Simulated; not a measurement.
**How fast does Na move in KBr?**

All numbers below come from an electronic-structure code, DFT PBE, scalar-relativistic, plane waves, PAW. (420 eV cutoff, 2×2×2 k-mesh, Gaussian smearing of 0.02 eV, no spin polarisation)

Host crystal, relaxed:

```
K Br
1.0
     0.00000    3.34997    3.34997
     3.34997    0.00000    3.34997
     3.34997    3.34997    0.00000
K Br
1 1
Direct
  0.00000 0.00000 0.00000
  0.50000 0.50000 0.50000
```

In a supercell of 16 host sites with charge +1, interstitial Na hops to an equivalent place, moving 3.29 Å. Climbing-image nudged elastic band at fixed cell; the order of the saddle wasn't checked, and the small cell leaves errors of about a tenth of an eV.

```tsv
image	path (Å)	E − E(0) (eV)
0	0.00	0.000
1	0.67	0.128
2	1.34	0.503
3	2.01	0.743
4	2.67	0.503
5	3.34	0.128
6	4.01	0.000
```

What are the barriers forward and back, and what attempt frequency does the shape suggest?

Forward 0.74 eV, back 0.74 eV, the ends being level. For a sinusoidal profile E_b sin²(πx/l), with the Na atom alone moving, ν = (1/l)√(E_b/2m) = 3.8×10¹² s⁻¹, within an order of magnitude of the customary 10¹³ s⁻¹; a true prefactor needs the vibrations at the minimum and at the saddle.

With ν = 10¹³ s⁻¹, give the forward jump rate along this one path, the wait 1/k for that jump, the diffusivity D ≈ l²k and the distance √(Dt) covered in an hour at 300, 600 and 1000 K, taking the host as solid throughout.

k = ν exp(−E_b/k_BT):
| T (K) | k (1/s) | wait (s) | D (cm²/s) | √(Dt) in 1 h (nm) |
| --- | --- | --- | --- | --- |
| 300 | 3.2 | 0.31 | 3.5×10⁻¹⁵ | 36 |
| 600 | 5.7×10⁶ | 1.8×10⁻⁷ | 6.2×10⁻⁹ | 4.7×10⁴ |
| 1000 | 1.8×10⁹ | 5.6×10⁻¹⁰ | 1.9×10⁻⁶ | 8.4×10⁵ |

D = l²k holds for six equivalent jumps in three dimensions (z l²k/6) and is a scale otherwise. Long-range transport needs a connected net of such jumps, and traps slow it. D is that of an interstitial already there. An error of 0.1 eV in the barrier changes k by a factor of 48 at 300 K and 3.2 at 1000 K.

Cost: 1 run of about 16 core-minutes, on Intel Xeon Processor @ 2.50GHz (Skylake/Cascade Lake) (shared hosts).